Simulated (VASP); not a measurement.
A run of VASP 6.6.1 is set up as follows.

The input POSCAR:

```
Cs3Sb
1.0
    0.0000000000      4.6836130288      4.6836130288
    4.6836130288      0.0000000000      4.6836130288
    4.6836130288      4.6836130288      0.0000000000
Cs Sb
3 1
Direct
    0.7500000000      0.7500000000      0.7500000000
    0.2500000000      0.2500000000      0.2500000000
    0.5000000000      0.5000000000      0.5000000000
    0.0000000000      0.0000000000      0.0000000000
```

Contents of INCAR.step1:

```
PREC = Accurate ; ENCUT = 520
ISMEAR = 0 ; SIGMA = 0.01
LREAL = F ; LASPH = T
NELM = 100 ; NBANDS = 24
GGA = PE ; ALGO = Normal
EDIFF = 1E-4 ; LWAVE = T
LCHARG = F
```

The input INCAR.step2:

```
PREC = Accurate ; ENCUT = 520
EDIFF = 1E-7 ; ISMEAR = 0
SIGMA = 0.01 ; LREAL = F
LASPH = T ; NELM = 100
ALGO = Normal ; ISIF = 2
LWAVE = F ; LCHARG = F
METAGGA = R2SCAN ; LMIXTAU = T
IVDW = 12 ; VDW_S6 = 1.0
VDW_S8 = 0.78981345 ; VDW_A1 = 0.49484001
VDW_A2 = 5.73083694 ; NBANDS = 24
ISTART = 1
```

File KPOINTS:

```
regular mesh
0
Gamma
  3 3 3
```

Potentials or basis: VASP PAW PBE potentials, release 64 (Cs_sv, Sb).

The run is started by

```sh
$ cat potpaw_PBE.64/Cs_sv/POTCAR potpaw_PBE.64/Sb/POTCAR > POTCAR
$ cp INCAR.step1 INCAR
$ mpirun -np 1 vasp_std > vasp.out
$ cp INCAR.step2 INCAR
$ mpirun -np 1 vasp_std > vasp.out
```

Problem. Predict the pressure.

Solution. -0.8 GPa.

Problem. What does it give for the band gap on the k mesh?

Solution. 1.18 eV, indirect (least direct gap 1.44 eV).

Caveat: the PAW data sets were made with another functional, which shifts forces and pressure a little; spin-orbit coupling is left out, which moves the levels of the heavy elements; an odd mesh through Γ misses points on the zone boundary, where band edges often lie. r2SCAN opens gaps a little over a GGA but as a rule still falls short of measured ones.

The r2SCAN+D3(BJ) single point behind this (4 atoms in its input) took 94 s on one MPI rank of Intel Xeon Platinum 8488C (Sapphire Rapids). The host was shared, so the time is rough.
